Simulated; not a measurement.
## Cd2TeS under changes of volume

One of the cells (31.059 Å³/atom); the others are scaled copies at fixed shape and fractional positions:

```
Te Cd S
1.0
     4.44222    0.00000    0.00000
    -2.22111    3.84707    0.00000
     0.00000    0.00000    7.26964
Te Cd S
1 2 1
Direct
  0.00000 0.00000 0.63004
  0.00000 0.00000 0.02425
  0.66667 0.33333 0.47354
  0.66667 0.33333 0.12016
```

The cell comes from a database or a generator and needn't be the stable form of this composition.

* Program: an electronic-structure code
* Functional: PBE
* Potentials or basis: built-in PAW
* Cutoff: 420 eV (not typed: the program's choice for these potentials)
* k mesh: 7 × 7 × 4
* Occupations: fermi-dirac, width 0.05 eV
* Spin: no spin polarisation

```csv
volume (Å³/atom),energy over the lowest point (meV/atom),pressure (GPa),largest force (eV/Å)
29.195,14.26,2.8,0.091
29.816,5.58,1.7,0.052
30.437,0.97,0.7,0.038
31.059,0.00,-0.2,0.033
31.680,2.26,-1.0,0.063
32.301,7.41,-1.7,0.091
32.922,?,?,?
```

What does the run at 32.922 Å³/atom give?

Energy over the lowest point 15.13 meV/atom; pressure -2.3 GPa; largest force 0.116 eV/Å.

Worked out: A Birch-Murnaghan fit of order 3 (a polynomial in V^(-2/3)) to the other rows has its minimum at 30.92 Å³/atom with B0 = V·E''(V) = 43 GPa and B' = 4.7 at fixed shape and positions, which overstates the stiffness. It gives 15.13 meV/atom at 32.922 Å³/atom, against the run's 15.13, and -dE/dV = -2.3 GPa, against -2.3.

Energies are extrapolated to zero smearing.

Cost: 7 timed runs behind this (PBE single point; inputs of 4 atoms) took 6.2 to 9.3 s of wall time each (median 6.7 s), on 2 threads of Arm Neoverse V1. Launch command: `dft run input.yaml --threads 2 --pin off --max-ram 5120MiB --backend cpu --events-out ev --progress --plain --runs-dir out`. The hosts were shared, so the times are rough. The program was a development build.
